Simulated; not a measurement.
**TiPt: how the energy converges with the cutoff**

TiPt, Pm-3m, a = 3.192 Å. The structure is a COD entry; whether it is the stable form wasn't checked. The program: PBE, PAW, cutoff varied, Γ-centred 14×14×14 mesh on 2 atoms, Gaussian smearing 0.10 eV; no spin polarisation. Single points at one geometry, the cutoff alone changed; ΔE is the energy at zero smearing over the run at 600 eV. The runs up to 350 eV lie under the cutoff recommended for these PAW datasets.

```
cutoff (eV)  ΔE (meV/atom)
        200        8035.64
        250        1203.08
        300         138.74
        350           9.55
        420              ?
        500           0.38
```

Task: Assume ΔE falls exponentially with the cutoff, fit y = ln ΔE against x, the cutoff in eV, to the other rows, and predict the missing value.

Result: y = 8.992, 7.093, 4.933, 2.257, -0.968. Means x = 320.0, y = 4.4614; Σ(Δx)² = 53000, ΣΔxΔy = -1781; the slope is their ratio. y = 15.21 − 0.03360 x, a factor of ten per 69 eV. At 420 eV this gives ΔE = 3.00 meV/atom. The run gave 1.71, a ratio of 1.75. Between neighbouring rows the decay runs from a factor of ten per 43 eV to one per 122 eV, so one exponential is only a rough guide. The fast fall gives way to a slow tail.

Timing: 7 of the runs behind this (PBE single point; inputs of 2 atoms) took 0.84 to 2.6 s of wall time each (median 1.2 s), on 2 threads (processor not recorded). The program was a development build.
